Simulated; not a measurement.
# NbTe2 (P-3m1): a series of runs

Runs on NbTe2. Level: PBEsol. Tasks: density of states, phonons, elastic constants.

Program: an electronic-structure code. These are calculated values, not measurements. Logs are shortened: lines on timing, memory, paths and dates and some standing lists are left out, and cuts for length are marked.

## (1) The structure

Symmetry: P-3m1, No. 164, trigonal system. The conventional cell has a = 3.720 Å, b = 3.720 Å, c = 7.148 Å, α = 90.00°, β = 90.00°, γ = 120.00°. Around Te (site symmetry 3m) lie 3 Nb at 2.81 Å. Nb (site symmetry -3m) has 6 Te at 2.81 Å as nearest neighbours.

Measurements of this composition are mostly on another form, of space group No. 12.

## (2) Density of states, PBEsol

Input file input.yaml:

```yaml
crystal:
  lattice:
    - [3.7204640793, 0.0, 0.0]
    - [-1.8602320396, 3.2220164065, 0.0]
    - [0.0, 0.0, 7.1482664684]
  atoms:
    - { symbol: Te, position: [0.3333333333, 0.6666666667, 0.25436777] }
    - { symbol: Te, position: [0.6666666667, 0.3333333333, 0.74563223] }
    - { symbol: Nb, position: [0.0, 0.0, 0.0] }
kpoints:
  mp_grid: { grid: [8, 8, 4] }
scf:
  occupations: { method: fermi_dirac, width: 0.05 }
hamiltonian:
  xc: pbesol
  pseudopotentials: { kind: all_electron, datasets: crystal }
output:
  forces: true
  stress: true
  eigenvalues: true
  dos: { projected: false, de: 0.2, e_range: [-10, 10] }
```

Potentials or basis: all-electron PAW datasets made for the crystal.

Command:

```sh
dft run input.yaml --threads 2 --pin off --max-ram 8192MiB --backend cpu --events-out ev --progress --plain --runs-dir out
```

Standard output:

```text
Warning: RAYON_NUM_THREADS=2 ignored (pool sized by the plan → 2); use --threads N
hamiltonian.pseudopotentials.datasets: crystal makes datasets for this crystal and solves the spheres of its atoms anew in each pass: cutoff 240.0 eV, the density's 960.0 eV; for an error of 0.50 meV an atom under PBE, 1.5 meV for the cell; an energy difference from a run of another recipe may be off by several times the error for the cell, under r2SCAN by more, where some 0.1 meV an atom stays at smaller errors; Nb in spheres of 1.376 Å, 13 of its electrons in bands; Te in spheres of 1.376 Å, 16 of its electrons in bands
band count auto-derived: 29 (N_el = 45.0; filled up to band 23; 27 by the electrons, moments and atoms)
Engine: dft, aarch64-unknown-linux-gnu
Pseudopotentials: kind: all_electron
Pseudopotential: Te, paw, valence charge 16, recommended cutoff 240 eV (normal), crystal/all_electron/pbesol/scalar/gaussian/Te, Koelling and Harmon's equation, gaussian nucleus
Pseudopotential: Nb, paw, valence charge 13, recommended cutoff 240 eV (normal), crystal/all_electron/pbesol/scalar/gaussian/Nb, Koelling and Harmon's equation, gaussian nucleus
Functional definition: PBEsol
  exchange = pbesol_x
  correlation = pbesol_c
Crystal: 3 atoms, lattice volume = 85.689 Å³
Basis set: ecut = 240 eV, 727 PW (Γ), exchange–correlation on 40×40×80 points (8 copies of the dense FFT grid, shifted against one another)
Bands: 29, of which v1, the nominal top of the filled ones, is band 23 counted from 1 (22 counted from 0)
Symmetry: 12 space group operations
Space group: P-3m1 (ITA 164), of the structure as read, at distance tolerance 4.4e-5 Å
k-points: 35 of 256
Non-local potential: Te, projectors of the file, l = 0: 1, l = 1: 1, l = 2: 2
Non-local potential: Nb, projectors of the file, l = 0: 2, l = 1: 2, l = 2: 2
PAW form: soft (Blöchl's): semilocal exchange-correlation on the pseudo side does not see the compensation charge
PAW one-centre angular grid: Te, 590 points (default); XC on its mesh's 1857 points in the sphere
PAW one-centre angular grid: Nb, 590 points (default); XC on its mesh's 1889 points in the sphere
Initial density: superposition of atomic densities (neutral atoms: chi_scale 0, normalization atom)
Initial wavefunctions: pseudopotential atomic-orbital guess
Functional: x = pbesol(κ = 0.804, μ = 0.12345679012345678), c = pbesol(β = 0.046)
iter 1 solved again at ethr=1.04e-2 eV; its pass at ethr=1.00e-1 eV (dr2=4.68e0 eV) is discarded
SCF iter   1: F=—  HF=-473503.043300 eV  |F-HF|=—  |Δ(HF+E_count)|=         —  Δρ=5.64e-2  dr2=4.72e0  ethr=1.04e-2  ⟨swp⟩=3.2  Hψ=5055  notcnv=0
preconditioner: auto → LDOS  [metal: Δε(μ)=0.032 eV  Ē_g=8.276 eV  σ=0.050 eV  W_gap=0.16  n_scr=22 (ndim 8)  ℏωp=16.5 eV  f_vac=0.016  D(μ)=2.37/eV (n_scr^D=22)  β→1.0]
SCF iter   2: F=—  HF=-473502.137975 eV  |F-HF|=—  |Δ(HF+E_count)|=   9.05e-1  Δρ=2.26e-2  dr2=6.06e-1  ethr=1.04e-2  ⟨swp⟩=3.3  Hψ=2487  notcnv=0  defer=1
SCF iter   3: F=—  HF=-473502.144341 eV  |F-HF|=—  |Δ(HF+E_count)|=   6.37e-3  Δρ=1.49e-2  dr2=2.58e-1  ethr=1.35e-3  ⟨swp⟩=3.5  Hψ=2558  notcnv=0  defer=3
iter 4 solved again at ethr=2.76e-5 eV; its pass at ethr=5.73e-4 eV (dr2=1.24e-2 eV) is discarded
SCF iter   4: F=—  HF=-473502.051892 eV  |F-HF|=—  |Δ(HF+E_count)|=   9.24e-2  Δρ=3.30e-3  dr2=1.24e-2  ethr=2.76e-5  ⟨swp⟩=2.1  Hψ=4692  notcnv=0  defer=3
SCF iter   5: F=—  HF=-473502.049335 eV  |F-HF|=—  |Δ(HF+E_count)|=   2.56e-3  Δρ=4.98e-4  dr2=1.59e-4  ethr=2.76e-5  ⟨swp⟩=3.0  Hψ=1930  notcnv=0  defer=3
SCF iter   6: F=—  HF=-473502.049390 eV  |F-HF|=—  |Δ(HF+E_count)|=   5.45e-5  Δρ=2.22e-4  dr2=8.30e-5  ethr=3.53e-7  ⟨swp⟩=3.1  Hψ=2514  notcnv=0  defer=2
SCF iter   7: F=—  HF=-473502.049380 eV  |F-HF|=—  |Δ(HF+E_count)|=   9.56e-6  Δρ=2.56e-5  dr2=1.73e-6  ethr=1.85e-7  ⟨swp⟩=3.0  Hψ=1870  notcnv=0  defer=2
SCF iter   8: F=-473502.049380 eV  HF=-473502.049380 eV  |F-HF|=4.24e-8  |Δ(HF+E_count)|=   2.62e-7  Δρ=9.17e-6  dr2=7.50e-8  ethr=3.85e-9  ⟨swp⟩=3.1  Hψ=2015  notcnv=0  defer=1
SCF 1 converged in 8 iterations: F = -473502.049379 eV  dr2 = 7.50e-8
  Residual-converged pass: ⟨swp⟩=3.9  Hψ=2714  notcnv=0  max |occ|·‖R‖ = 6.4e-6 eV (tolerance 6.5e-6 eV)  dr2=7.77e-8  dr2_onsite=4.36e-8  max |Δocc| = 1.3e-9
SCF converged after 8 iterations
Free energy (F): -473502.049379 eV
Harris-Foulkes:  -473502.049379 eV  (|F-HF|=4.24e-8)
Internal energy: -473502.028207 eV  (E = F + TS)
E sigma→0 (E₀):  -473502.038793 eV
Entropy (-TS):   -0.021172 eV (-7.057 meV/atom)
Past the cutoff: the bands carry plane waves up to 1.75 times it, of which those up to 1.5 times it add -0.000391 eV an atom, each by itself; the spheres take 0.000568 eV an atom off the energy for waves past 1.75 times it
By the cutoff:   a pressure is off by up to 0.008 GPa (1.2 times the spheres' own share and the shells' term, over an atom's volume, and 0.004 GPa: a bound that held against runs at twice the plane waves)
Past the cutoffs: a stress includes 0.0017 GPa for waves and charges beyond them, in addition to the slope of what the spheres take
In the spheres:  the bands' charges fall short by 1.7e-6 e at most (sound up to 1e-3)
Fermi energy:    12.596369 eV
--- Per-component energies (eV) ---
  E_band       = -545.138273
  E_kinetic    = 399.218376
  E_local      = -3847.991272  (includes V_loc(G=0)·N_el)
  E_nonlocal   = -18.614520
  E_hartree    = 1820.946953
  E_xc         = -231.062116
  E_vxc        = -297.798535  (∫ρ·V_xc dr)
  E_paw        = -478384.356668  (= ΣΔE_a)
  E_vpaw       = -11474.010736  (= ΣTr[D̂ρ^β])
  E_ewald      = -4292.340511
  E_smearing   = -0.021172  (= −TS)
  E_closure    = 11052.171550  (closes the sum)
  Σ components = -473502.049379   (vs F -473502.049379, Δ=0.00e0)
  The terms above E_closure are by the made datasets' own strengths, without shells solved beside the bands.
--- Forces (eV/Å), atoms counted from 1 ---
  atom   1  Te     0.00000000     0.00000000    -0.13117358
  atom   2  Te    -0.00000000     0.00000000     0.13117358
  atom   3  Nb    -0.00000000     0.00000000     0.00000000
  max |Σ_I F_I| component: 4.63e-18 eV/Å
--- Stress (GPa, compression-positive) ---
       -3.986783       0.000000      -0.000000
        0.000000      -3.986783      -0.000000
        0.000000      -0.000000      -2.539424
  P = ⅓ Tr σ = -3.5043 GPa (-35.043 kbar)
--- Band table (eV; the first three rows and the last of 35) ---
  k-point 0: bands = ["-42.7576", "-24.0850", "-24.0850", "-24.0822", "-24.0822", "-24.0511", "-24.0511", "-24.0509", "-24.0509", "-24.0359", "-24.0341", "-18.8240", "-18.8240", "-18.8080", "0.0587", "1.1868", "7.1874", "10.3978", "10.3978", "11.9137", "12.1197", "12.5825", "12.5825", "13.5308", "13.5308", "16.0746"]
  k-point 1: bands = ["-42.7576", "-24.0851", "-24.0851", "-24.0821", "-24.0821", "-24.0512", "-24.0512", "-24.0508", "-24.0508", "-24.0356", "-24.0344", "-18.8240", "-18.8240", "-18.8080", "0.1587", "1.0237", "7.6042", "10.4093", "10.4093", "10.6650", "12.5798", "12.5798", "12.8022", "13.4567", "13.4567", "16.2064"]
  k-point 2: bands = ["-42.7576", "-24.0853", "-24.0853", "-24.0820", "-24.0820", "-24.0513", "-24.0513", "-24.0507", "-24.0507", "-24.0351", "-24.0349", "-18.8240", "-18.8240", "-18.8080", "0.3112", "0.8112", "8.2794", "9.6511", "10.4211", "10.4211", "12.5772", "12.5772", "13.0068", "13.3870", "13.3870", "16.3382"]
  k-point 34: bands = ["-42.7492", "-24.0836", "-24.0782", "-24.0762", "-24.0755", "-24.0552", "-24.0547", "-24.0528", "-24.0511", "-24.0291", "-24.0288", "-18.9229", "-18.8891", "-18.7669", "1.8875", "2.0380", "7.9265", "8.3564", "9.0622", "9.4894", "9.9235", "10.3428", "12.9299", "13.6105", "13.8959", "15.4829"]
```

It took 7.2 s on 2 threads of Arm Neoverse V1, shared host; peak memory 0.54 GiB.

What came out:

* Free energy: -473502.0494 eV
* Pressure: -3.5 GPa
* Largest force: 0.131 eV/Å
* Band gap on the k mesh: none (metal or under the smearing width)

Forces in eV/Å, atoms in the order of the input:
```
Te   0.000  0.000 -0.131
Te   0.000  0.000  0.131
Nb   0.000  0.000  0.000
```

States per cell in windows of 1 eV (zero at the Fermi level; states under -8 eV left out):
```csv
from (eV),total
-8.0,0.00
-7.0,0.00
-6.0,0.30
-5.0,2.67
-4.0,2.38
-3.0,3.70
-2.0,2.32
-1.0,1.77
0.0,1.49
1.0,3.37
2.0,1.88
3.0,2.12
4.0,0.71
5.0,1.81
6.0,1.39
7.0,0.09
```

Caveat: the program warned that the printed levels may be off, so bands, gaps and densities of states are rough; this functional lacks dispersion, which binds the layers, so the pressure and a relaxed spacing across them are unreliable. The run has no spin-orbit coupling, so splittings on Te are missing.

## (3) Phonons, PBEsol

Edit input.yaml of step 2 so:

```diff
@@ -15,7 +15,6 @@
   xc: pbesol
-  pseudopotentials: { kind: all_electron, datasets: crystal }
-output:
-  forces: true
-  stress: true
-  eigenvalues: true
-  dos: { projected: false, de: 0.2, e_range: [-10, 10] }
+  pseudopotentials: { kind: all_electron, lapw: { basis_error: 0.002 } }
+output: {}
+phonons:
+  method: fd
+  supercell: [1, 1, 1]
```

Potentials or basis: all-electron LAPW, scalar-relativistic.

Command:

```sh
dft run input.yaml --threads 2 --pin off --max-ram 8192MiB --backend cpu --events-out ev --progress --plain --runs-dir out
```

Standard output:

```text
Warning: RAYON_NUM_THREADS=2 ignored (pool sized by the plan → 2); use --threads N
LAPW: plane waves up to 7.836 Å⁻¹, error target 2.0e-3 eV per atom; small_component_spin mean_spin; Nb in spheres of 1.340 Å, 29 of its electrons in bands, Dirac shells []; Te in spheres of 1.390 Å, 24 of its electrons in bands, Dirac shells [] (how accurate: hamiltonian.pseudopotentials.lapw.basis_error, Limitations)
[... 2 set-up lines as earlier in the session ...]
Pseudopotential: Te, LAPW, valence charge 24, lapw/all_electron/scalar/gaussian/Te, Koelling and Harmon's equation, gaussian nucleus
Pseudopotential: Nb, LAPW, valence charge 29, lapw/all_electron/scalar/gaussian/Nb, Koelling and Harmon's equation, gaussian nucleus
[... 3 set-up lines as earlier in the session ...]
Crystal: 3 atoms, lattice volume = 85.689 Å³
[... 85 lines left out ...]
  k-point 1: bands = ["-330.9822", "-330.9822", "-330.9598", "-180.8446", "-180.8446", "-180.8284", "-180.8212", "-180.8212", "-146.5047", "-146.5047", "-96.6230", "-96.6230", "-96.6230", "-96.6230", "-96.5827", "-96.5827", "-42.7578", "-24.0852", "-24.0852", "-24.0822", "-24.0822", "-24.0507", "-24.0507", "-24.0502", "-24.0502", "-24.0347", "-24.0335", "-18.8243", "-18.8243", "-18.8080", "0.1587", "1.0237", "7.6043", "10.4093", "10.4093", "10.6651", "12.5799", "12.5799", "12.8022", "13.4567", "13.4567", "16.2064", "16.2064", "17.8107", "18.4995", "20.6843", "20.6843"]
  k-point 2: bands = ["-330.9822", "-330.9822", "-330.9598", "-180.8446", "-180.8446", "-180.8284", "-180.8212", "-180.8212", "-146.5047", "-146.5047", "-96.6230", "-96.6230", "-96.6230", "-96.6230", "-96.5827", "-96.5827", "-42.7578", "-24.0854", "-24.0854", "-24.0821", "-24.0821", "-24.0508", "-24.0508", "-24.0501", "-24.0501", "-24.0342", "-24.0340", "-18.8243", "-18.8243", "-18.8080", "0.3112", "0.8112", "8.2795", "9.6512", "10.4211", "10.4211", "12.5772", "12.5772", "13.0068", "13.3869", "13.3869", "16.3381", "16.3381", "17.9395", "19.3892", "20.7072", "20.7072"]
  k-point 34: bands = ["-330.9822", "-330.9822", "-330.9598", "-180.8446", "-180.8446", "-180.8284", "-180.8212", "-180.8212", "-146.5047", "-146.5047", "-96.6230", "-96.6230", "-96.6230", "-96.6230", "-96.5827", "-96.5827", "-42.7495", "-24.0836", "-24.0782", "-24.0762", "-24.0755", "-24.0547", "-24.0542", "-24.0523", "-24.0506", "-24.0282", "-24.0279", "-18.9232", "-18.8894", "-18.7669", "1.8876", "2.0381", "7.9264", "8.3564", "9.0621", "9.4894", "9.9236", "10.3429", "12.9299", "13.6105", "13.8960", "15.4829", "16.4911", "17.7036", "18.3584", "19.2442", "19.3227"]
--- Phonons: 3 displaced members + reference (amplitude 0.01 Å, Σ member SCF iterations 21) ---
  symmetry images taken by strict's conditions (phonons.symmetry_images: auto; settled by no image being taken that strict refuses)
  ASR residual: 1.706e-3 → 0.000e0 eV/Å²; symmetrization residual: 5.894e-4 eV/Å²
  largest component of a force at the reference: 1.3e-1 eV/Å
  ASR residual per site (eV/Å²): 6.26e-4 6.26e-4 1.71e-3
  Γ frequencies (cm⁻¹): 0.00 0.00 0.00 102.77 102.77 147.79 158.05 158.05 248.19
  density of states and harmonic sums: on the 19×19×9 q-mesh, interpolated from the force constants of a 1×1×1 supercell (no non-analytic term)
  largest difference from the sums on the solved wave vectors: F 6.03e-1 eV, S 8.61e-4 and C_V 2.58e-4 eV/K
  zero-point energy: 0.068023 eV/cell   skipped modes (ω ≤ 0): 3   left out of the sums: 1.03e-4 of the cell's modes: C_V's classical limit lies that fraction below 3 k_B per atom; for a crystal, a wire or a layer, F and S can be off by more, and a phonons.interpolated_qmesh denser along its periods is the remedy for the sampling
```

phdos.tsv:

```text
# omega_inv_cm	omega_thz	g_bin_mean(omega)[modes/inv_cm]
# format = dft-phdos/2
# interpolated_qmesh = 19 19 9
# force_constants_supercell = 1 1 1
# lo_to_splitting: not included (the non-analytic LO-TO correction is not applied to the interpolated dynamical matrix; polar crystals: no LO-TO splitting at GAMMA, and LO and other optical branches, acoustic branches and sound speeds, and with them the density of states and the thermodynamics, can be off between the wave vectors that the force constants were sampled on, most near GAMMA; a larger extent of the force constants narrows that region and is not shown to mend the acoustic slopes)
# g_bin_mean(omega): the modes in a bin one row spacing wide, centred on omega, divided by that spacing. A flat band (one whose frequency is the same at every q-point) is counted whole in the row whose bin holds it (on the edge of two bins, in the lower row). The modes of the run's own cell are the sum of g_bin_mean times the row spacing in inv_cm (a plain sum, not the trapezoid rule); for a one-atom cell on a GAMMA-only q-mesh every row is zero, so that sum is 0, not 3
0.000000	0.000000	3.086703e-8
0.502361	0.015060	8.025427e-7
1.004723	0.030121	3.024969e-6
1.507084	0.045181	6.729012e-6
2.009446	0.060242	1.191467e-5
2.511807	0.075302	1.858195e-5
[... 493 lines left out ...]
250.678365	7.515148	3.886202e-3
251.180726	7.530209	3.778088e-4
```

It took 2.8 min on 2 threads of Arm Neoverse V1, shared host; peak memory 0.61 GiB.

What came out:

```
Free energy                   : -473502.0475 eV
Largest force                 : 0.131 eV/Å
Band gap on the k mesh        : none (metal or under the smearing width)
Highest phonon frequency at Γ : 248 cm⁻¹
```

Forces on the atoms (eV/Å):
```
Te   0.000  0.000 -0.131
Te   0.000  0.000  0.131
Nb   0.000  0.000  0.000
```

Levels at points of the mesh, in eV from the Fermi level:
```csv
k point,band 37,band 38,band 39,band 40,band 41,band 42
"(0.00, 0.00, 0.00)",-0.48,-0.01,-0.01,0.93,0.93,3.48
"(0.00, 0.00, -0.50)",-0.02,-0.02,0.41,0.79,0.79,3.74
"(0.00, -0.50, 0.00)",-2.43,-0.91,-0.78,1.34,1.78,2.81
"(0.00, -0.50, -0.50)",-1.51,-1.14,-0.64,1.34,1.84,3.17
```

Phonon frequencies in cm⁻¹ (negative: imaginary):
| q point | frequencies |
| --- | --- |
| (0.000, 0.000, 0.000) | 0 0 0 103 103 148 158 158 248 |

Caveat: a metal's response needs a denser mesh; this functional lacks dispersion, which binds the layers, so the pressure and a relaxed spacing across them are unreliable.

[end of part 1 of 2]
